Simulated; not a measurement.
Run this with the program through its Python package and show what comes out.

`run_edit.py`
```python
import dft
import pandas as pd
from pymatgen.core import Lattice, Structure
from pymatgen.io.ase import AseAtomsAdaptor


def main() -> None:
    pmg_structure = Structure(
        Lattice([(3.865, 0.0, 0.0), (0.0, 3.865, 0.0), (0.0, 0.0, 3.865)]),
        ["Nb", "Rh", "Rh", "Rh"],
        [
            (0.0, 0.0, 0.0),
            (0.0, 0.5, 0.5),
            (0.5, 0.0, 0.5),
            (0.5, 0.5, 0.0),
        ],
    )
    system = dft.Crystal.from_ase(AseAtomsAdaptor.get_atoms(pmg_structure))

    job = (
        system.calculation()
        .functional("PBEsol")
        .basis(450)
        .kpoints(6)
        .occupations(dft.OccupationsMethod.FERMI_DIRAC, width=50 * dft.meV)
        .scf(max_iterations=95)
        .band_table()
    )
    typed = job.input()
    rows = []
    for value in [2, 5, 10]:
        edited = typed.set(dft.key.scf.mixing.ndim, value)
        data = dft.Session.from_dict(edited).plan().execute().report
        rows.append((value, data["free_energy_ev"], data["n_iterations"], len(data["eigenvalues_ev"][0]) if "eigenvalues_ev" in data else 0))
    print(pd.DataFrame(rows, columns=["history", "F eV", "iterations", "bands listed"]).round(4).to_string(index=False))
    print(edited.to_yaml())


if __name__ == "__main__":
    main()
```

```console
$ python run_edit.py
 history        F eV  iterations  bands listed
       2 -23513.8722           7            39
       5 -23513.8722           6            39
      10 -23513.8722           6            39
crystal:
  lattice:
    - [3.865, 0.0, 0.0]
    - [0.0, 3.865, 0.0]
    - [0.0, 0.0, 3.865]
  atoms:
    - { symbol: Nb, position: [0.0, 0.0, 0.0] }
    - { symbol: Rh, position: [0.0, 0.5, 0.5] }
    - { symbol: Rh, position: [0.5, 0.0, 0.5] }
    - { symbol: Rh, position: [0.5, 0.5, 0.0] }
basis:
  ecutwfc: 450.0
kpoints:
  mp_grid:
    grid: [6, 6, 6]
hamiltonian:
  xc: pbesol
scf:
  max_iter: 95
  occupations:
    method: fermi_dirac
    width: 0.05
  mixing:
    ndim: 10
output:
  eigenvalues: true
```

Caveats:
- Absolute energies stand on the zero of these potentials, so only differences at equal settings mean something. A total without «per atom» is that of the cell as typed.
- No spin polarisation was allowed.
- For a metal this k-point mesh is coarse: on a finer one energies can move by several to tens of meV an atom and pressures by half a GPa or more, differences at one mesh by less.
- The starting cell is as deposited in a crystallographic database; the results hold for this polymorph, which needn't be the stable one.
- Timing: 8.1 s on 1 thread of Arm Neoverse V1, on a shared host, peak memory 0.5 GiB.
